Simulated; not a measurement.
## InRh (Pm-3m) under several functionals

Plane-wave DFT with scalar-relativistic PAW potentials. The same structure was relaxed (cell and atoms, symmetry kept) in separate runs at each level. No spin polarisation.

How do the levels LDA, PBE, PBE+D3(BJ), PBEsol, r2SCAN compare?

```tsv
level	cutoff (eV)	k mesh	V (Å³/atom)	a (Å)	B0 (GPa)
LDA	420	14×14×14	15.782	3.160	–
PBEsol	420	14×14×14	16.218	3.189	175
PBE+D3(BJ)	420	14×14×14	16.395	3.201	–
r2SCAN	500	14×14×14	16.449	3.204	171
PBE	420	14×14×14	16.959	3.237	–
```

The usual order of volumes, LDA < PBEsol < PBE, holds here (15.782, 16.218, 16.959 Å³/atom). As a rule LDA overbinds; PBEsol, built on the gradient expansion of slowly varying densities, lies between LDA and PBE; PBE's stronger gradient term for exchange weakens bonds. Adding D3 to PBE changes the volume by -3.3 %; the term is attractive, so it pulls cells in. In metals the pairwise form ignores screening by the conduction electrons and often pulls in too far. r2SCAN lies 3.0 % under PBE in volume. B0 goes from 174.5 to 170.7 GPa as the volume grows by 1.4 %; on one curve with B' = 5.0 the volume alone, B ∝ V^(−B'), would give 162.5 GPa, and the rest of the difference is the functional's own stiffness.

Timing: 16 of the runs behind this (inputs of 2 atoms) took 3.9 to 86 s of wall time each (median 19 s), on one thread of various Arm Neoverse and Intel Xeon processors. Among them: PBEsol single point (7 runs), 3.9 to 4.5 s each; r2SCAN cell relaxation, 86 s. This isn't a like-for-like benchmark. The hosts were shared, and the program was a development build.
